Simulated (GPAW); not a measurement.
The system is SmAs.

```
Sm As
1.0
     4.18678    0.00000    0.00000
     2.09339    3.62586    0.00000
     2.09339    1.20862    3.41849
Sm As
1 1
Cartesian
  0.0000 0.0000 0.0000
  4.1868 2.4172 1.7092
```

| Quantity | Value |
| --- | --- |
| Program | GPAW 26.7.0 |
| Task | single point |
| Functional | PBE |
| Potentials or basis | GPAW PAW data sets (gpaw-data 1.2.1) |
| Cutoff | 800 eV |
| Basis | pw |
| k mesh | 8 × 8 × 8 |
| Occupations | fermi-dirac, width 0.05 eV |
| Spin | collinear spin, ferromagnetic start |
| Starting moments | [5.0, 0.0] μB |

On this cell: pressure 3.6 GPa; largest force zero by symmetry; net moment 5.22 μB per cell; site moments Sm +5.24; As -0.12 μB; band gap on the k mesh none (metal or under the smearing width).

The same run follows on a disturbed copy (atoms moved at random, drawn with an rms of 0.05 Å):

```
CELL_PARAMETERS angstrom
0.00000 2.96050 2.96050
2.96050 0.00000 2.96050
2.96050 2.96050 0.00000
ATOMIC_POSITIONS crystal
Sm 0.02303 0.99173 0.99646
As 0.49807 0.50090 0.49207
```

Problem. What does the disturbed cell give?

Solution. The energy (extrapolated to zero smearing) moves by +11.5 meV/atom; pressure 3.7 GPa; largest force 0.465 eV/Å; net moment 5.20 μB per cell; site moments Sm +5.24; As -0.12 μB; band gap on the k mesh none (metal or under the smearing width).

Forces in eV/Å, atoms in the order of the input:
```
Sm   0.065 -0.407 -0.215
As  -0.065  0.407  0.215
```

Stress tensor (GPa, compression positive):
```
 3.48  0.03  0.02
 0.03  4.10 -0.10
 0.02 -0.10  3.64
```

Caveats: one-centre terms of the f shell are cut off; the magnetic or orbital state may not be the lowest; spin-orbit coupling is left out, which moves the levels of the heavy elements; without U or exact exchange the f levels are misplaced, which can close gaps and shift moments and volumes.

Of two timed runs behind this (PBE single point; inputs of 2 atoms), the shorter took 2 min of wall time and the longer 22 min, on one thread of Arm Neoverse V1. The hosts were shared with other jobs.
